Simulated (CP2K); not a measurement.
Set up this calculation in CP2K 2026.2, as the native input.

| Quantity | Value |
| --- | --- |
| Task | band structure |
| Functional | LDA |
| Potentials or basis | GTH_POTENTIALS Hf GTH-PADE-q12, O GTH-PADE-q6; TZVP-MOLOPT-PBE-GTH basis |
| Density cutoff | 8163 eV |
| k mesh | 9 × 9 × 9 |
| Occupations | fermi-dirac, width 0.05 eV |
| Spin | no spin polarisation |
| SCF solver | diagonalisation with k points |
| Quickstep method | GPW |
| EPS_DEFAULT | 1.0E-9 |
| EPS_SCF | 1.0E-6 |
| MAX_SCF | 100 |
| SCF_GUESS | ATOMIC |
| k points reduced by the point group | yes |
| Mesh centred on Gamma | yes |
| CHOLESKY | OFF |
| EPS_EIGVAL | 1.0E-7 |
| MIXING METHOD | BROYDEN_MIXING |
| MIXING ALPHA | 0.4 |
| NBUFFER | 8 |
| NGRIDS | 4 |
| Basis sets | Hf TZVP-MOLOPT-PBE-GTH-q12, O TZVP-MOLOPT-PBE-GTH-q6 |
| Potentials | Hf GTH-PADE-q12 of GTH_POTENTIALS, O GTH-PADE-q6 of GTH_POTENTIALS |
| ADDED_MOS | [15] |
| Points a segment of the path (NPOINTS) | 6 |
| Bands added on the path | 4 |
| REL_CUTOFF (Ry) | 60 Ry |
| MIXING BETA (1/bohr) | 1.5 1/bohr |
| CUTOFF of the grids | 600 Ry |

The system is HfO2.

```xyz
3
Lattice="3.6169 0.0000 0.0000 1.8084 3.1323 0.0000 1.8084 1.0441 2.9531" Properties=species:S:1:pos:R:3 pbc="T T T"
Hf    0.0000    0.0000    0.0000
O     5.4253    3.1323    2.2149
O     1.8084    1.0441    0.7383
```

Measurements of this composition are mostly on another form, of space group No. 14.

These files were run (other wordings do the same):

hfo2_bands.inp

```
&GLOBAL
  PROJECT hfo2_bands
  RUN_TYPE ENERGY_FORCE
  PRINT_LEVEL LOW
&END GLOBAL
&FORCE_EVAL
  METHOD QS
  STRESS_TENSOR ANALYTICAL
  &DFT
    BASIS_SET_FILE_NAME BASIS_MOLOPT_UZH
    POTENTIAL_FILE_NAME GTH_POTENTIALS
    &MGRID
      CUTOFF 600
      REL_CUTOFF 60
      NGRIDS 4
    &END MGRID
    &QS
      METHOD GPW
      EPS_DEFAULT 1.0E-9
    &END QS
    &KPOINTS
      SCHEME MONKHORST-PACK 9 9 9
      GAMMA_CENTERED T
      SYMMETRY T
      SYMMETRY_BACKEND SPGLIB
    &END KPOINTS
    &SCF
      SCF_GUESS ATOMIC
      EPS_SCF 1.0E-6
      MAX_SCF 100
      ADDED_MOS 15
      CHOLESKY OFF
      EPS_EIGVAL 1.0E-7
      &DIAGONALIZATION ON
        ALGORITHM STANDARD
      &END DIAGONALIZATION
      &MIXING ON
        METHOD BROYDEN_MIXING
        ALPHA 0.4
        BETA 1.5
        NBUFFER 8
      &END MIXING
      &SMEAR ON
        METHOD FERMI_DIRAC
        ELECTRONIC_TEMPERATURE 580.23
      &END SMEAR
    &END SCF
    &XC
      &XC_FUNCTIONAL
        &LDA_X
        &END LDA_X
        &LDA_C_PW
        &END LDA_C_PW
      &END XC_FUNCTIONAL
    &END XC
    &PRINT
      &KPOINTS ON
      &END KPOINTS
      &MULLIKEN ON
      &END MULLIKEN
      &MO ON
        ENERGIES T
        OCCUPATION_NUMBERS T
        &EACH
          QS_SCF 0
        &END EACH
        ADD_LAST NUMERIC
      &END MO
      &BAND_STRUCTURE
        FILE_NAME bands.bs
        ADDED_MOS 4
        &KPOINT_SET
          UNITS B_VECTOR
          NPOINTS 6
          SPECIAL_POINT GAMMA 0.00000000 0.00000000 0.00000000
          SPECIAL_POINT X 0.50000000 0.00000000 0.50000000
          SPECIAL_POINT W 0.50000000 0.25000000 0.75000000
          SPECIAL_POINT K 0.37500000 0.37500000 0.75000000
          SPECIAL_POINT GAMMA 0.00000000 0.00000000 0.00000000
          SPECIAL_POINT L 0.50000000 0.50000000 0.50000000
          SPECIAL_POINT U 0.62500000 0.25000000 0.62500000
          SPECIAL_POINT W 0.50000000 0.25000000 0.75000000
          SPECIAL_POINT L 0.50000000 0.50000000 0.50000000
          SPECIAL_POINT K 0.37500000 0.37500000 0.75000000
        &END KPOINT_SET
        &KPOINT_SET
          UNITS B_VECTOR
          NPOINTS 6
          SPECIAL_POINT U 0.62500000 0.25000000 0.62500000
          SPECIAL_POINT X 0.50000000 0.00000000 0.50000000
        &END KPOINT_SET
      &END BAND_STRUCTURE
    &END PRINT
  &END DFT
  &SUBSYS
    &CELL
      A 3.6168511858 0.0000000000 0.0000000000
      B 1.8084255929 3.1322850086 0.0000000000
      C 1.8084255929 1.0440950029 2.9531466269
      PERIODIC XYZ
    &END CELL
    &COORD
      SCALED
      Hf  0.0000000000 0.0000000000 0.0000000000
      O   0.7500000000 0.7500000000 0.7500000000
      O   0.2500000000 0.2500000000 0.2500000000
    &END COORD
    &KIND Hf
      BASIS_SET TZVP-MOLOPT-PBE-GTH-q12
      POTENTIAL GTH-PADE-q12
    &END KIND
    &KIND O
      BASIS_SET TZVP-MOLOPT-PBE-GTH-q6
      POTENTIAL GTH-PADE-q6
    &END KIND
    &PRINT
      &ATOMIC_COORDINATES ON
      &END ATOMIC_COORDINATES
      &CELL ON
      &END CELL
    &END PRINT
  &END SUBSYS
  &PRINT
    &FORCES ON
    &END FORCES
    &STRESS_TENSOR ON
    &END STRESS_TENSOR
  &END PRINT
&END FORCE_EVAL
```

Potentials or basis: GTH_POTENTIALS Hf GTH-PADE-q12, O GTH-PADE-q6; TZVP-MOLOPT-PBE-GTH basis.

Run with:

```sh
$ OMP_NUM_THREADS=1 cp2k.psmp -i hfo2_bands.inp -o hfo2_bands.out
```

It gave:

```json
{
 "Pressure": "-30.3 GPa",
 "Band gap on the k mesh": "3.73 eV, indirect (least direct gap 4.16 eV)",
 "Band gap along the path": "3.68 eV, indirect (least direct gap 3.91 eV)",
 "Mulliken charges": "Hf +0.80; O -0.40 e"
}
```

Caveat: Mulliken charges move with the basis; the pressure on the cell as given is tens of GPa; spin-orbit coupling is left out, which moves the levels of the heavy elements; the basis of atomic orbitals isn't converged, which shifts pressures, moduli and gaps.

Run time: 59 s on 1 thread of Arm Neoverse V2 (shared host), peak memory 0.34 GiB.
